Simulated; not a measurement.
Input and command of a plane-wave DFT calculation:

```yaml
crystal:
  lattice:
    - [7.8665414432, 0.0, 0.0]
    - [0.0, 8.0154941126, 0.0]
    - [0.0, 0.0, 25.0747359983]
  atoms:
    - { symbol: Al, position: [0.25, 0.0, 0.3389866198] }
    - { symbol: Al, position: [0.25, 0.5, 0.3389866198] }
    - { symbol: Al, position: [0.75, 0.0, 0.3389866198] }
    - { symbol: Al, position: [0.75, 0.5, 0.3389866198] }
    - { symbol: Al, position: [0.5, 0.25, 0.3389866198] }
    - { symbol: Al, position: [0.5, 0.75, 0.3389866198] }
    - { symbol: Al, position: [0.0, 0.25, 0.3389866198] }
    - { symbol: Al, position: [0.0, 0.75, 0.3389866198] }
    - { symbol: Ti, position: [0.5, 0.0, 0.4145827908] }
    - { symbol: Ti, position: [0.5, 0.5, 0.4145827908] }
    - { symbol: Ti, position: [0.0, 0.0, 0.4145827908] }
    - { symbol: Ti, position: [0.0, 0.5, 0.4145827908] }
    - { symbol: Al, position: [0.75, 0.25, 0.4227658129] }
    - { symbol: Al, position: [0.75, 0.75, 0.4227658129] }
    - { symbol: Al, position: [0.25, 0.25, 0.4227658129] }
    - { symbol: Al, position: [0.25, 0.75, 0.4227658129] }
    - { symbol: Al, position: [0.5, 0.25, 0.4988611906] }
    - { symbol: Al, position: [0.5, 0.75, 0.4988611906] }
    - { symbol: Al, position: [0.0, 0.25, 0.4988611906] }
    - { symbol: Al, position: [0.0, 0.75, 0.4988611906] }
    - { symbol: Ti, position: [0.75, 0.0, 0.5056031756] }
    - { symbol: Ti, position: [0.75, 0.5, 0.5056031756] }
    - { symbol: Ti, position: [0.25, 0.0, 0.5056031756] }
    - { symbol: Ti, position: [0.25, 0.5, 0.5056031756] }
    - { symbol: Al, position: [0.5, 0.0, 0.5832138075] }
    - { symbol: Al, position: [0.5, 0.5, 0.5832138075] }
    - { symbol: Al, position: [0.0, 0.0, 0.5832138075] }
    - { symbol: Al, position: [0.0, 0.5, 0.5832138075] }
    - { symbol: Al, position: [0.75, 0.25, 0.5833063176] }
    - { symbol: Al, position: [0.75, 0.75, 0.5833063176] }
    - { symbol: Al, position: [0.25, 0.25, 0.5833063176] }
    - { symbol: Al, position: [0.25, 0.75, 0.5833063176] }
    - { symbol: Na, position: [0.2576272401, 0.754366543, 0.6981629605] }
basis:
  ecutwfc: 420
kpoints:
  mp_grid: { grid: [4, 4, 1] }
hamiltonian:
  xc: pbe
scf:
  occupations: { method: gaussian, width: 0.1 }
output:
  forces: true
  eigenvalues: true
  write_density: true
  write_potential: true
  elf: true
  volumetric_format: npy
relax:
  adjacent_minimum: "off"
  f_tol: 0.02
  max_steps: 70
  constraints: [{ sites: [0, 1, 2, 3, 4, 5, 6, 7, 8, 9, 10, 11, 12, 13, 14, 15] }]
efield:
  axis: 3
  dipole_correction: true
  ramp_width: 0.04
```

```bash
dft run input.yaml --threads 4 --pin off --max-ram 10240MiB --backend cpu --events-out ev --progress --plain --runs-dir out
```

Processor: AMD EPYC 9R45 (Zen 5), 4 threads, on a host shared with other jobs.

**Question.** How long does it run, and how much memory does it take?

**Answer.** About 5 min on 4 threads of AMD EPYC 9R45 (Zen 5), with other jobs on the host, peak memory 4.4 GiB. It solves 122 bands at 10 k points (the mesh reduced by symmetry) with about 30887 plane waves, in 88 SCF iterations over 17 ionic steps.
